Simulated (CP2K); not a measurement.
Runs of CP2K 2026.2 on SnTe. The structure is cubic, space group Fm-3m (No. 225). Conventional cell: a = 6.302 Å, b = 6.302 Å, c = 6.302 Å, α = 90.00°, β = 90.00°, γ = 90.00°. Around Te (site symmetry m-3m) lie 6 Sn at 3.15 Å. Around Sn (site symmetry m-3m) lie 6 Te at 3.15 Å. 

```csv
task,level,potentials or basis,cell,NGRIDS,EXTRAPOLATION,optimiser,most steps,KEEP_SPACE_GROUP,pressure (GPa),relaxed volume (Å³/atom)
relaxation of cell and atoms,revPBE,"POTENTIAL_UZH Te GTH-PBE-q6, Sn GTH-PBE-q4; TZVP-MOLOPT-PBE-GTH basis",relaxed,5,USE_PREV_P,BFGS,40,yes,0.0,33.75
relaxation of cell and atoms,RPBE,"POTENTIAL_UZH Te GTH-PBE-q6, Sn GTH-PBE-q4; TZVP-MOLOPT-PBE-GTH basis",relaxed,5,USE_PREV_P,BFGS,40,yes,0.0,33.89
band structure,revPBE,"POTENTIAL_UZH Te GTH-PBE-q6, Sn GTH-PBE-q4; TZVP-MOLOPT-PBE-GTH basis",as given,4,-,-,-,-,3.4,-
band structure,BLYP,"GTH_POTENTIALS Te GTH-BLYP-q6, Sn GTH-PBE-q4; TZVP-MOLOPT-PBE-GTH basis",as given,5,-,-,-,-,(a),-
```

Alike in all rows: no spin polarisation; k mesh 7 × 7 × 7; smearing fermi-dirac 0.05 eV.

Q: Estimate the missing entries.

A: (a) 6.5.

Caveats: the potentials were made for another functional, which shifts forces and pressure; the basis of atomic orbitals isn't converged, which shifts pressures, moduli and gaps; the run breaks the cell's symmetry a little (some runs).

Wall times with 2 atoms in the input: revPBE band structure, 11 s; BLYP band structure, 12 s; RPBE cell relaxation, 62 s; revPBE cell relaxation, 66 s. They ran on one thread of Arm Neoverse V2. Launch command of the longest: `OMP_NUM_THREADS=1 cp2k.psmp -i snte_vcrelax.inp -o snte_vcrelax.out`. Each time covers all that its run computed. The hosts were shared, so the times are rough.
